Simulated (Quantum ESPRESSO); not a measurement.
# CaC2 under changes of volume

One of the cells (15.974 Å³/atom); the others are scaled copies at fixed shape and fractional positions:

```xyz
3
Lattice="-1.9343 1.9343 3.2021 1.9343 -1.9343 3.2021 1.9343 1.9343 -3.2021" Properties=species:S:1:pos:R:3 pbc="T T T"
Ca    0.0000    0.0000    0.0000
C     0.0000    0.0000    2.5752
C     0.0000    0.0000    3.8290
```

The cell comes from a database or a generator and needn't be the stable form of this composition.

* Program: Quantum ESPRESSO 7.5
* Functional: PBEsol
* Potentials or basis: GBRV 1.5 PBEsol
* Cutoff: 612 eV
* Density cutoff: 4898 eV
* k mesh: 10 × 10 × 10
* Occupations: fermi-dirac, width 0.05 eV
* Spin: no spin polarisation

```tsv
volume (Å³/atom)	energy over the lowest point (meV/atom)	pressure (GPa)	gap on the mesh (eV)	largest force (eV/Å)
15.016	?	?	?	?
15.335	4.08	3.0	1.12	2.152
15.655	0.00	0.9	1.16	1.486
15.974	0.05	-1.1	1.20	0.862
16.294	3.83	-2.9	1.24	0.277
16.613	11.01	-4.5	1.28	0.273
16.933	21.26	-6.0	1.31	0.790
```

Problem. What does the run at 15.016 Å³/atom give?

Solution. Energy over the lowest point 12.71 meV/atom; pressure 5.4 GPa; gap on the mesh 1.07 eV; largest force 2.861 eV/Å.

Worked out: A Birch-Murnaghan fit of order 3 (a polynomial in V^(-2/3)) to the other rows has its minimum at 15.81 Å³/atom with B0 = V·E''(V) = 98 GPa and B' = 3.9 at fixed shape and positions, which overstates the stiffness. It gives 12.70 meV/atom at 15.016 Å³/atom, against the run's 12.71, and -dE/dV = 5.5 GPa, against 5.4. A straight line through the other rows of the gap, of slope 1.95 eV per unit of ln V, extrapolates to 1.08 eV, against the run's 1.07.

Energies are extrapolated to zero smearing.

Caveats: forces of over 1 eV/Å show positions far from the minimum, so gaps and moduli don't describe the material at rest (some runs).

A mesh can miss the band edges.

Run times: 7 timed runs behind this (PBEsol single point; inputs of 3 atoms) took 27 to 29 s of wall time each (median 28 s), on 2 MPI ranks of Arm Neoverse V1. Launch command: `OMP_NUM_THREADS=1 mpirun -n 2 pw.x -nk 2 -in pw.in > pw.out`. The hosts were shared, so the times are rough.
